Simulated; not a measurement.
## What DFT gives for K2WO4

```xyz
14
Lattice="0.0000 6.1294 0.0000 6.2197 -3.0647 0.0000 3.3226 0.0000 -6.8243" Properties=species:S:1:pos:R:3 pbc="T T T"
O     6.2496    0.0000   -4.2516
O     3.2927    3.0647   -2.5728
W     4.7498    0.0000   -5.2718
W     4.7925    3.0647   -1.5525
O     3.2013    0.0000   -4.4290
O     6.3410    3.0647   -2.3953
O     4.8306    1.4649   -6.3193
O     4.7116   -1.5998   -0.5050
O     4.7116    1.5998   -0.5050
O     4.8306    4.6645   -6.3193
K     6.7661    3.0647   -5.0568
K     2.7762    0.0000   -1.7675
K     2.6661    3.0647   -5.2206
K     6.8761    0.0000   -1.6037
```

The numbers come from plane-wave PAW DFT: PBE, no spin polarisation, 420 eV, 5×5×4 Γ-centred k points, fermi-dirac occupations (width 0.1 eV). Nothing was relaxed.

**Question.** What is the character of the valence top and the conduction bottom?

**Answer.** Within 0.7 eV of the edges, the states project mainly on O p (98 %) below the gap and on W d (48 %) and O p (31 %) above it.

**Question.** Describe some of the short contacts.

**Answer.** W–O at 1.76 Å: least valence density 1.60 e/Å³ and ELF 0.36 there. K–O at 2.70 Å: least valence density 0.12 e/Å³ and ELF 0.04 there, a closed-shell (ionic or weak) contact. These are pseudo-fields; inside the PAW spheres they differ from the all-electron ones.

**Question.** Where is the largest force?

**Answer.** The largest is on W3 (and as large on other atoms): 2.40 eV/Å, components (1.68, 0.00, -1.71). It makes 163° with the line to a nearest neighbour, O5 at 1.76 Å, pointing away from it.

**Question.** What is the band gap?

**Answer.** The gap is 4.42 eV, indirect (the least direct gap found is 4.59 eV).

Origin: a database entry at a rescaled volume. Caveats: no spin-orbit coupling, which can shift this gap by tenths of an eV; forces this large suggest misplaced atoms in the database entry; atoms or cell far from equilibrium.

Timing: the run behind this (14 atoms in its input) needed 69 s of wall time on one thread (processor not recorded). The program was a development build.
